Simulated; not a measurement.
# AgI: stress in a strained cell, part 2 of 2

Aim: deform AgI (zz strain of -1 %) and compute stress, forces and field gradients with LAPW, PAW and all-electron datasets made for the crystal.

DFT PBEsol; a database cell (COD). «Crystal datasets» are all-electron PAW datasets made for this crystal. Earlier steps stand in the parts before.

### 5 All-electron PAW on datasets made for the crystal

input.yaml

```yaml
crystal:
  lattice:
    - [4.58, 0.0, 0.0]
    - [0.0, 4.58, 0.0]
    - [0.0, 0.0, 5.94]
  atoms:
    - { symbol: Ag, position: [0.0, 0.0, 0.0] }
    - { symbol: Ag, position: [0.5, 0.5, 0.0] }
    - { symbol: I, position: [0.5, 0.0, 0.3] }
    - { symbol: I, position: [0.0, 0.5, 0.7] }
kpoints:
  mp_grid: { grid: [5, 5, 4] }
scf:
  occupations: { method: fermi_dirac, width: 0.01 }
hamiltonian:
  xc: pbesol
  pseudopotentials: { kind: all_electron, datasets: crystal }
output:
  forces: true
  stress: true
  eigenvalues: true
  efg: { contact_densities: true }
```

Started as:

```sh
$ dft run input.yaml --threads 1 --pin off --max-ram 6144MiB --backend cpu --events-out ev --progress --plain --runs-dir out
```

The program printed:

```text
hamiltonian.pseudopotentials.datasets: crystal makes datasets for this crystal and solves the spheres of its atoms anew in each pass: cutoff 240.0 eV, the density's 960.0 eV; for an error of 0.50 meV an atom under PBE, 2.0 meV for the cell; an energy difference from a run of another recipe may be off by several times the error for the cell, under r2SCAN by more, where some 0.1 meV an atom stays at smaller errors; Ag in spheres of 1.376 Å, 11 of its electrons in bands, 8 on its site; I in spheres of 1.376 Å, 7 of its electrons in bands, 10 on its site; only band paths and densities of states list, in semicore columns, the levels of the semicore shells that are solved separately: 4s of Ag, 4p of Ag, 4d of I
Ag, I: output.efg is read without spin–orbit coupling, which moves field gradients at and beside such atoms by some per cent and up to a factor of two; PAW files take it under magnetization.noncollinear and magnetization.spin_orbit
Engine: dft
Pseudopotentials: kind: all_electron
Pseudopotential: Ag, paw, valence charge 19, recommended cutoff 240 eV (normal), Koelling and Harmon's equation, gaussian nucleus
Pseudopotential: I, paw, valence charge 17, recommended cutoff 240 eV (normal), Koelling and Harmon's equation, gaussian nucleus
Functional definition: PBEsol
  exchange = pbesol_x
  correlation = pbesol_c
Crystal: 4 atoms, lattice volume = 124.600 Å³
Basis set: ecut = 240 eV, 1035 PW (Γ), exchange–correlation on 48×48×64 points (8 copies of the dense FFT grid, shifted against one another)
Bands: 22, of which v1, the nominal top of the filled ones, is band 18 counted from 1 (17 counted from 0)
Symmetry: 16 space group operations
Space group: P4/nmm (ITA 129), of the structure as read, at distance tolerance 5.0e-5 Å
k-points: 18 of 100
Non-local potential: Ag, projectors of the file, l = 0: 1, l = 1: 1, l = 2: 2
Non-local potential: I, projectors of the file, l = 0: 1, l = 1: 1
PAW form: soft (Blöchl's): semilocal exchange-correlation on the pseudo side does not see the compensation charge
PAW one-centre angular grid: Ag, 590 points (default); XC on its mesh's 1875 points in the sphere
PAW one-centre angular grid: I, 110 points (default); XC on its mesh's 1859 points in the sphere
Initial density: superposition of atomic densities (neutral atoms: chi_scale 0, normalization atom)
Initial wavefunctions: pseudopotential atomic-orbital guess
Functional: x = pbesol(κ = 0.804, μ = 0.12345679012345678), c = pbesol(β = 0.046)
iter 1 solved again at ethr=3.38e-3 eV; its pass at ethr=1.00e-1 eV (dr2=1.22e0 eV) is discarded
SCF iter   1: F=—  HF=-676299.564889 eV  |F-HF|=—  |Δ(HF+E_count)|=         —  Δρ=2.38e-2  dr2=1.06e0  ethr=3.38e-3  ⟨swp⟩=5.3  Hψ=2157  notcnv=0
preconditioner: auto → Resta (q_TF=auto, 2.218 Å⁻¹)  ε∞=7.7  [insulator: Δε(μ)=1.008 eV  Ē_g=7.704 eV  σ=0.010 eV  W_gap=1.00  n_scr=28 (ndim 8)  ℏωp=20.0 eV  f_vac=0.006  D(μ)=0.00/eV (n_scr^D=0)  ε∞_Penn≈7.7]
SCF iter   2: F=—  HF=-676299.326824 eV  |F-HF|=—  |Δ(HF+E_count)|=   2.38e-1  Δρ=7.99e-3  dr2=1.08e-1  ethr=2.95e-3  ⟨swp⟩=3.1  Hψ=866  notcnv=0  defer=1
SCF iter   3: F=—  HF=-676299.290617 eV  |F-HF|=—  |Δ(HF+E_count)|=   3.62e-2  Δρ=3.71e-3  dr2=2.08e-2  ethr=3.01e-4  ⟨swp⟩=3.3  Hψ=1033  notcnv=0  defer=3
SCF iter   4: F=—  HF=-676299.292812 eV  |F-HF|=—  |Δ(HF+E_count)|=   2.20e-3  Δρ=2.13e-3  dr2=4.91e-3  ethr=5.78e-5  ⟨swp⟩=3.4  Hψ=1109  notcnv=0  defer=4
SCF iter   5: F=—  HF=-676299.293904 eV  |F-HF|=—  |Δ(HF+E_count)|=   1.09e-3  Δρ=1.06e-3  dr2=1.26e-3  ethr=1.36e-5  ⟨swp⟩=2.5  Hψ=802  notcnv=0  defer=5
iter 6 solved again at ethr=1.29e-7 eV; its pass at ethr=3.49e-6 eV (dr2=4.66e-5 eV) is discarded
SCF iter   6: F=—  HF=-676299.293916 eV  |F-HF|=—  |Δ(HF+E_count)|=   1.19e-5  Δρ=1.77e-4  dr2=4.70e-5  ethr=1.29e-7  ⟨swp⟩=3.2  Hψ=1793  notcnv=0  defer=2
SCF iter   7: F=—  HF=-676299.293963 eV  |F-HF|=—  |Δ(HF+E_count)|=   4.74e-5  Δρ=9.55e-5  dr2=1.19e-5  ethr=1.29e-7  ⟨swp⟩=2.7  Hψ=748  notcnv=0
SCF iter   8: F=—  HF=-676299.293969 eV  |F-HF|=—  |Δ(HF+E_count)|=   6.15e-6  Δρ=2.17e-5  dr2=8.74e-7  ethr=3.30e-8  ⟨swp⟩=3.0  Hψ=814  notcnv=0
SCF iter   9: F=—  HF=-676299.293970 eV  |F-HF|=—  |Δ(HF+E_count)|=   7.79e-7  Δρ=1.07e-5  dr2=2.48e-7  ethr=2.43e-9  ⟨swp⟩=3.0  Hψ=960  notcnv=0
SCF iter  10: F=-676299.293970 eV  HF=-676299.293970 eV  |F-HF|=1.86e-8  |Δ(HF+E_count)|=   1.17e-7  Δρ=2.93e-6  dr2=2.06e-8  ethr=6.90e-10  ⟨swp⟩=3.0  Hψ=806  notcnv=0
SCF 1 converged in 10 iterations: F = -676299.293971 eV  dr2 = 2.06e-8
  Residual-converged pass: ⟨swp⟩=3.3  Hψ=1024  notcnv=0  max |occ|·‖R‖ = 6.5e-6 eV (tolerance 6.7e-6 eV)  dr2=2.10e-8  dr2_onsite=4.35e-9  max |Δocc| = 0.0e0
SCF converged after 10 iterations
Free energy (F): -676299.293971 eV
Harris-Foulkes:  -676299.293971 eV  (|F-HF|=1.86e-8)
Internal energy: -676299.293971 eV  (E = F + TS)
E sigma→0 (E₀):  -676299.293971 eV
Past the cutoff: the bands carry plane waves up to 1.75 times it, of which those up to 1.5 times it add -0.000351 eV an atom, each by itself; the spheres take 0.000445 eV an atom off the energy for waves past 1.75 times it
By the cutoff:   a pressure is off by up to 0.007 GPa (1.2 times the spheres' own share and the shells' term, over an atom's volume, and 0.004 GPa: a bound that held against runs at twice the plane waves)
Past the cutoffs: a stress includes 0.0016 GPa for waves and charges beyond them, in addition to the slope of what the spheres take
In the spheres:  the bands' charges fall short by 9.7e-7 e at most (sound up to 1e-3), those of shells solved beside the bands by 1.8e-7 e (sound up to 5e-4)
Fermi energy:    9.863108 eV
--- Per-component energies (eV) ---
  The terms above E_closure are by the made datasets' own strengths, without shells solved beside the bands.
--- Forces (eV/Å), atoms counted from 1 ---
  atom   1  Ag    -0.00000000     0.00000000     0.00000000
  atom   2  Ag     0.00000000     0.00000000    -0.00000000
  atom   3  I     -0.00000000     0.00000000    -0.40041142
  atom   4  I      0.00000000     0.00000000     0.40041142
  max |Σ_I F_I| component: 5.55e-17 eV/Å
--- Stress (GPa, compression-positive) ---
       -2.147427       0.000000      -0.000000
        0.000000      -2.147427       0.000000
       -0.000000       0.000000      -1.394440
  P = ⅓ Tr σ = -1.8964 GPa (-18.964 kbar)
  It holds what live shells' own plane waves past their cutoff add
--- PAW observables at the nuclei: V_zz in 10²¹ V/m², potentials from the cell's mean, atoms counted from 1 ---
  atom   1  Ag V_zz =    -0.496395   η = 0.0000   by run symmetry: allowed
            electrostatic potential = -7472.872533 V   contact ρ = 946949.871760 e/Å³
  atom   2  Ag V_zz =    -0.496395   η = 0.0000   by run symmetry: allowed
            electrostatic potential = -7472.872533 V   contact ρ = 946949.871760 e/Å³
  atom   3  I  V_zz =   +10.387359   η = 0.0000   by run symmetry: allowed
            electrostatic potential = -8886.624422 V   contact ρ = 1601484.418123 e/Å³
  atom   4  I  V_zz =   +10.387359   η = 0.0000   by run symmetry: allowed
            electrostatic potential = -8886.624422 V   contact ρ = 1601484.418123 e/Å³
--- Band table (eV; the first three rows and the last of 18) ---
  k-point 0: bands = ["-3.5728", "-2.9185", "4.4763", "5.0812", "5.1097", "5.1097", "5.3246", "5.7608", "5.7608", "6.3466", "6.5758", "6.6200", "7.0030", "7.3375", "7.3375", "8.4943", "9.2707", "9.2707", "10.4486", "12.5105"]
  k-point 1: bands = ["-3.4943", "-3.0063", "4.5181", "4.9792", "5.0181", "5.0181", "5.3250", "5.8416", "5.8416", "6.3605", "6.5757", "6.6026", "7.0030", "7.5506", "7.5506", "8.2722", "8.9719", "8.9719", "11.2957", "12.6850"]
  k-point 2: bands = ["-3.3652", "-3.1448", "4.6148", "4.8237", "4.9454", "4.9454", "5.3255", "5.8997", "5.8997", "6.3746", "6.5658", "6.5757", "7.0030", "7.9244", "7.9244", "8.1657", "8.5216", "8.5216", "12.5330", "13.0276"]
  k-point 17: bands = ["-3.0783", "-3.0537", "4.8453", "5.0384", "5.4036", "5.4056", "5.5841", "5.6124", "5.9312", "5.9597", "6.2891", "6.3795", "6.4223", "6.4794", "6.9583", "7.4815", "7.6349", "8.1143", "13.2560", "13.7381"]
```

Wall time 11 s (1 thread of Intel Xeon Platinum 8488C (Sapphire Rapids), shared host); peak memory 0.58 GiB.

This run gives: pressure -1.90 GPa; gap on the k mesh 1.18 eV; largest force 0.400 eV/Å; Vzz Ag1 -0.50 (η = 0.00), I3 10.39 (η = 0.00) (10²¹ V/m²).

### 6 Stress and forces compared

Stress (GPa, compression positive):

| method | xx | yy | zz | yz | xz | xy |
| --- | --- | --- | --- | --- | --- | --- |
| LAPW | -2.14 | -2.14 | -1.39 | 0.00 | 0.00 | 0.00 |
| PAW | -2.15 | -2.15 | -1.40 | 0.00 | 0.00 | 0.00 |
| crystal datasets | -2.15 | -2.15 | -1.39 | 0.00 | 0.00 | 0.00 |

Forces (eV/Å):

| atom | LAPW x | LAPW y | LAPW z | PAW x | PAW y | PAW z | crystal datasets x | crystal datasets y | crystal datasets z |
| --- | --- | --- | --- | --- | --- | --- | --- | --- | --- |
| Ag1 | 0.000 | 0.000 | 0.000 | 0.000 | 0.000 | 0.000 | 0.000 | 0.000 | 0.000 |
| Ag2 | 0.000 | 0.000 | 0.000 | 0.000 | 0.000 | 0.000 | 0.000 | 0.000 | 0.000 |
| I3 | 0.000 | 0.000 | -0.401 | 0.000 | 0.000 | -0.402 | 0.000 | 0.000 | -0.400 |
| I4 | 0.000 | 0.000 | 0.401 | 0.000 | 0.000 | 0.402 | 0.000 | 0.000 | 0.400 |

```
          method  pressure (GPa)  gap on the k mesh (eV)  largest force (eV/Å)  Vzz Ag1 (10²¹ V/m²)  Vzz I3 (10²¹ V/m²)  SCF cycles, all passes
            LAPW           -1.89                    1.18                 0.401                    –                   –                       9
             PAW           -1.90                    1.18                 0.402                -0.50               10.29                       7
crystal datasets           -1.90                    1.18                 0.400                -0.50               10.39                      10
```

### 7 Outcome

This closing draws on all 2 parts.

| quantity | value |
| --- | --- |
| pressure | LAPW -1.89, PAW -1.90, crystal datasets -1.90 GPa |
| largest shear or deviatoric stress (LAPW) | 0.50 GPa |

In words: The largest part of the stress beyond the pressure is 0.50 GPa in size, in the zz component; the atoms are carried along and not relaxed. No run of the undeformed cell stands beside it, so the pressure holds what the given cell had before the change. PAW: stress within 0.01 GPa of LAPW, forces within 1 meV/Å. Crystal datasets: stress within 0.01 GPa of LAPW, forces within 1 meV/Å. Spin-orbit coupling is left out, though the cell holds I; in elements this heavy it can shift bands and gaps by tenths of an eV.

The gaps are Kohn-Sham values of a semilocal functional, not quasiparticle or optical gaps. Such gaps usually fall short of the measured ones; spin-orbit coupling, left out here, narrows gaps with I, so the two errors partly cancel.
